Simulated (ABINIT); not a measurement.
SiC (Moissanite 3C), 2 atoms in the cell. Symmetry: F-43m, No. 216, cubic system. The conventional cell has a = 4.326 Å, b = 4.326 Å, c = 4.326 Å, α = 90.00°, β = 90.00°, γ = 90.00°. Si (site symmetry -43m) has 4 C at 1.87 Å as nearest neighbours. C (site symmetry -43m) has 4 Si at 1.87 Å as nearest neighbours.  The cell isn't the ideal one: cell relaxed at zero pressure by an earlier run.

```yaml
Program: ABINIT 10.8.3 (patched build)
Task: phonons
Functional: LDA
Potentials_or_basis: PseudoDojo NC SR LDA v0.4.1 standard
Cutoff: 1007 eV
k_mesh: 4 × 4 × 4, with 4 shifts
Occupations: fixed
Spin: no spin polarisation
Cutoff_smearing_ecutsm_Ha: 0.5
Stop_of_the_response_cycle_tolvrs: 1e-09
Acoustic_sum_rule_asr: 1
```

Potentials or basis: PseudoDojo NC SR LDA v0.4.1 standard.

The run is started by

```console
$ abinit run.abi > log 2>&1
$ mrgddb < mrgddb.in > mrgddb.log 2>&1
$ anaddb anaddb.abi > anaddb.log 2>&1
```

Hardware: 1 thread of Arm Neoverse V2, with other jobs on the host.

Task: How long does it take, and how much memory?

Result: It took 79 s on 1 thread of Arm Neoverse V2, on a shared host, peak memory 0.1 GiB. Counts: scf iterations 70, mpi ranks 1, k points 10, bands 4, plane waves 1477.
